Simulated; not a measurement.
## Na2S with oxygen replacing S: Gradients around a point defect

Defect: oxygen replacing S, neutral cell, 24 atoms; a supercell of Na2S (antifluorite type, Fm-3m) built from a COD entry, with the ions relaxed around the defect (PBE).

Space group Fm-3m (No. 225); a = 13.0940 Å.

```
site  Wyckoff  site symmetry       x       y       z
 Na1      32f            .3m  0.1179  0.1179  0.1179
 Na4      32f            .3m  0.6264  0.3736  0.3736
   O       4a           m-3m  0.0000  0.0000  0.0000
 S18      24d           m.mm  0.2500  0.2500  0.0000
 S24       4b           m-3m  0.5000  0.5000  0.5000
```

One atom of each set is listed; the run and its k-mesh use a cell of 24 atoms with edges of 9.26, 9.26, 9.26 Å.

Level of theory: DFT, PBE, plane waves and PAW, scalar-relativistic, 420 eV cutoff, Γ-centred 3×3×3 k-points, Fermi–Dirac smearing 0.01 eV.

Conventions: |V_zz| ≥ |V_yy| ≥ |V_xx|, η = (V_xx − V_yy)/V_zz, C_Q = eQV_zz/h.

Moments used: Q(17O) = -25.58 mb; Q(23Na) = 104.0 mb; Q(33S) = -69.40 mb.

Question: List the sites by distance from the defect with their parameters.

Answer: The run is not spin-polarised.

| site | atoms alike | distance (Å) | to the next image (Å) | V_zz (10²¹ V/m²) | η | C_Q (MHz) |
| --- | --- | --- | --- | --- | --- | --- |
| O | 1 | 0.00 | 9.26 | 0.00 | – | 0 |
| Na1 | 8 | 2.67 | 7.24 | -0.21 | 0.00 | -0.535 |
| S18 | 6 | 4.63 | 4.63 | 1.97 | 0.21 | -3.30 |
| Na4 | 8 | 5.42 | 5.42 | 0.054 | 0.00 | 0.135 |
| S24 | 1 | 6.55 | 6.55 | 0.00 | – | 0 |

In the pure host every site is cubic and has no gradient, so all of these come from the defect and its images.

The impurity has 8 Na at 2.67 Å.

The defect repeats with the cell of 24 atoms, so it feels its images. S18, Na4 and S24 lie about as near to a second image as to the first, so V_zz and η there (zeros too) aren't those beside a lone defect. The relaxation keeps the site symmetry m-3m of the start, so the impurity can't leave its site; a start off the site could end lower.

The relaxation (3 steps) took 59 s of wall time (59 s of CPU time) and 0.88 GiB at its peak, on 1 thread of Arm Neoverse V2 (aarch64; 8 cores open to the job, memory cap 3.0 GiB, no GPU), a shared host with a load of 0.2 a core.
